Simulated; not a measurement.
# S-33 fingerprints of the forms of Na2SO4

Level of theory: DFT, PBE, plane waves and PAW, scalar-relativistic, 420 eV cutoff. Q(S-33) = -69.40 mb, I = 3/2. The cells come from the COD, with the atoms relaxed (PBE, cell held). Calculated pressures reach 2 GPa in size in them. Spin–orbit coupling is left out.

(1) A calculated S-33 parameter set reads: |C_Q| = 0.525 MHz, η = 0.60. Which structure does it belong to?
A.
Na2SO4
```cif
data_Na2SO4
_symmetry_space_group_name_H-M 'Fddd:1'
_symmetry_Int_Tables_number 70
_cell_length_a 5.8680
_cell_length_b 9.8290
_cell_length_c 12.3020
_cell_angle_alpha 90.000
_cell_angle_beta 90.000
_cell_angle_gamma 90.000
loop_
_atom_site_label
_atom_site_type_symbol
_atom_site_symmetry_multiplicity
_atom_site_Wyckoff_symbol
_atom_site_fract_x
_atom_site_fract_y
_atom_site_fract_z
Na Na 16 f 0.2500 0.4347 0.2500
S S 8 b 0.7500 0.7500 0.7500
O O 32 h 0.6028 0.6600 0.8186
```
B.
Na2SO4
```cif
data_Na2SO4
_symmetry_space_group_name_H-M 'Cmcm'
_symmetry_Int_Tables_number 63
_cell_length_a 5.5900
_cell_length_b 8.9300
_cell_length_c 6.9800
_cell_angle_alpha 90.000
_cell_angle_beta 90.000
_cell_angle_gamma 90.000
loop_
_atom_site_label
_atom_site_type_symbol
_atom_site_symmetry_multiplicity
_atom_site_Wyckoff_symbol
_atom_site_fract_x
_atom_site_fract_y
_atom_site_fract_z
Na1 Na 4 c 0.5000 0.6885 0.2500
Na3 Na 4 b 0.5000 0.0000 0.0000
S S 4 c 0.5000 0.3505 0.2500
O7 O 8 g 0.7820 0.9493 0.2500
O11 O 8 f 0.5000 0.2544 0.0764
```

## Answers

(1) A. Na2SO4 in Fddd gives |C_Q| = 0.525 MHz, η = 0.60; there S has 4 O at 1.50 Å. Na2SO4 in Cmcm gives |C_Q| = 0.832 MHz, η = 0.31; there S has 4 O at 1.48–1.50 Å.

Run times: of two timed runs behind this (inputs of 14 atoms), the shorter took 56 s of wall time and the longer 67 s, on one thread of Arm Neoverse V1. Launch command: `dft run input.yaml --threads 1 --pin off --max-ram 2560MiB --backend cpu --events-out ev --progress --plain --runs-dir out`. The hosts were shared, so the times are rough. The program was a development build.
